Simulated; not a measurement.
# Rb2PtC2: one candidate structure, part 2 of 2

Where does Rb2PtC2 go from the start given, structure reported for this formula (P-3m1, No. 164)?

DFT PBE, scalar-relativistic, plane waves, PAW.

### Step 5. Results

What follows sums up all 2 parts. Changes of volume or cell count from the first structure of part 1.

Formation energies count from the elements, computed with the same settings in runs not shown here.

```
                          quantity                                                                       value
                              cell  a = 5.473 Å, b = 5.473 Å, c = 5.237 Å, α = 90.00°, β = 90.00°, γ = 120.00°
                       space group                                                             P-3m1 (No. 164)
                            volume                                                               27.17 Å³/atom
                   gap on the mesh                                                                     1.08 eV
formation energy from the elements                                                              -0.072 eV/atom
```

The space group stayed P-3m1, and from the first guess the volume went from 26.08 to 27.17 Å³/atom. With -0.07 eV/atom it lies under the elements, which doesn't yet make it stable against other compounds of them. These runs have no spin-orbit coupling; with Pt it would split and shift bands.

These are semilocal Kohn-Sham gaps, which aren't the measured quantity. Such gaps usually fall short of the measured ones.

Wall time of the runs with 5 atoms in the input: PBE single point, 4.8 s; PBE cell relaxation (2 runs), 22 to 30 s each. They ran on one thread of Arm Neoverse V2. Launch command: `dft run input.yaml --threads 1 --pin off --max-ram 2560MiB --backend cpu --events-out ev --progress --plain --runs-dir out`. The times give a sense of scale, and aren't a controlled comparison. The hosts were shared, and the program was a development build.
